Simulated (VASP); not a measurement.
**HgS: density of states with LDA**

The system is HgS.

```
Hg S
1.0
     0.00000    2.92585    2.92585
     2.92585    0.00000    2.92585
     2.92585    2.92585    0.00000
Hg S
1 1
Direct
  0.00000 0.00000 0.00000
  0.75000 0.75000 0.75000
```

Measurements of this composition are mostly on another form, of space group No. 152.

| Quantity | Value |
| --- | --- |
| Program | VASP 6.6.1 |
| Task | density of states |
| Functional | LDA |
| Potentials or basis | VASP PAW LDA potentials, release 64 (Hg, S) |
| Cutoff | 520 eV |
| k mesh | 6 × 6 × 6 |
| Occupations | gaussian, width 0.01 eV |
| Spin | spin-orbit coupling, no magnetisation |
| k mesh for the DOS | 9 × 9 × 9 |
| Further INCAR settings | ALGO = Normal; EDIFF = 1e-06; NBANDS = 30 |

| Property | Result |
| --- | --- |
| Valence electrons inside the program's atomic spheres | Hg 10.53; S 3.64 |

Run time: 59 s on 1 thread of Intel(R) Xeon(R) 6975P-C (Granite Rapids), on a shared host, peak memory 0.3 GiB.
